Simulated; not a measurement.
Debugging Wannier functions of the valence bands of RbBr, space group Fm-3m (Python API).

Script `wannier.py`:
```python
from pathlib import Path

import dft
import tomllib

FUNCTIONAL = 'pbe'
CUTOFF_EV = 420
MESH = (6, 6, 6)
OCCUPATIONS = 'fixed'


def main() -> None:
    xtal = (
        dft.Lattice.fcc(6.854)
        .space_group(225)
        .atom('Rb', [0.0, 0.0, 0.0])
        .atom('Br', [0.5, 0.0, 0.0])
        .primitive()
    )

    base = (
        xtal.calculation()
        .functional(FUNCTIONAL)
        .basis(CUTOFF_EV)
        .kpoints(*MESH, center='gamma')
        .occupations(OCCUPATIONS)
        .wannier(mesh=(4, 4, 4), projections=[dft.TrialShell('Br', 'p')], minimise=True)
    )
    res = base.run(cores=2, threads=1, runs_dir='w90')
    spreads = tomllib.loads(Path(res.output_folder, 'results', 'wannier.spreads.toml').read_text())
    print('converged:', spreads['converged'], 'in', spreads['n_iter'], 'steps; least projectability', round(spreads['least_projectability'], 3))
    print('invariant, diagonal, off-diagonal spread (A^2):', *(round(spreads[k], 4) for k in ('omega_i_ang2', 'omega_d_ang2', 'omega_od_ang2')))
    for function in spreads['wannier']:
        print('centre', [round(v, 3) for v in function['r']], 'spread', round(function['spread'], 4))


if __name__ == '__main__':
    main()
```

```console
$ python wannier.py
Traceback (most recent call last):
  File "wannier.py", line 38, in <module>
    main()
    ~~~~^^
  File "wannier.py", line 29, in main
    res = base.run(cores=2, threads=1, runs_dir='w90')
TypeError: Calculation.run() got an unexpected keyword argument 'cores'
```

Find the fault and give the corrected script.

The fault: run() has no such keyword. Mended:

```diff
--- before
+++ after
@@ -28,3 +28,3 @@
     )
-    res = base.run(cores=2, threads=1, runs_dir='w90')
+    res = base.run(threads=1, runs_dir='w90')
     spreads = tomllib.loads(Path(res.output_folder, 'results', 'wannier.spreads.toml').read_text())
```

With that change:

`python wannier.py` gives:
```text
converged: True in 20 steps; least projectability 0.978
invariant, diagonal, off-diagonal spread (A^2): 5.4515 0.0 0.0184
centre [3.427, 3.427, 3.427] spread 1.8233
centre [3.427, 3.427, 3.427] spread 1.8233
centre [3.427, 3.427, 3.427] spread 1.8233
```

Notes:
- Of the deposited cell: the entry's cell lengths or inner coordinates differ somewhat from later room-temperature determinations.
- The structure is a deposited one; some such entries were measured under pressure or heat, so a shift against it needn't be the functional's error alone.
- Hardware and time: 2.6 s on 1 thread of Arm Neoverse V1, with other jobs on the host, peak memory 0.34 GiB.
